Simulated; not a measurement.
The system is GeSe.

```
CELL_PARAMETERS angstrom
0.00000 2.80845 2.80845
2.80845 0.00000 2.80845
2.80845 2.80845 0.00000
ATOMIC_POSITIONS crystal
Se 0.50000 0.50000 0.50000
Ge 0.00000 0.00000 0.00000
```

Measurements of this composition are mostly on another form, of space group No. 62.

Base run:

- Program: an electronic-structure code
- Functional: PBEsol
- Potentials or basis: all-electron LAPW, scalar-relativistic
- Cutoff: 212 eV (chosen from the basis error)
- Basis error allowed: 0.001 eV/atom
- k mesh: 8 × 8 × 8
- Occupations: fermi-dirac, width 0.05 eV
- Spin: no spin polarisation

Its results: band gap on the k mesh 0.20 eV, direct; pressure -1.9 GPa.

Problem. The run is repeated on the same cell with these changes: functional from PBEsol to r2SCAN. What comes out?

Solution. Band gap on the k mesh 0.01 eV, direct; pressure 0.1 GPa.

Caveats: the mesh misses the band edges, which the band path finds closer together (some runs).

Timing: of two timed runs behind this (inputs of 2 atoms), the shorter took 8.8 s of wall time and the longer 9.1 s, on one thread of Intel Xeon 6975P-C (Granite Rapids). The hosts were shared, and the program was a development build.
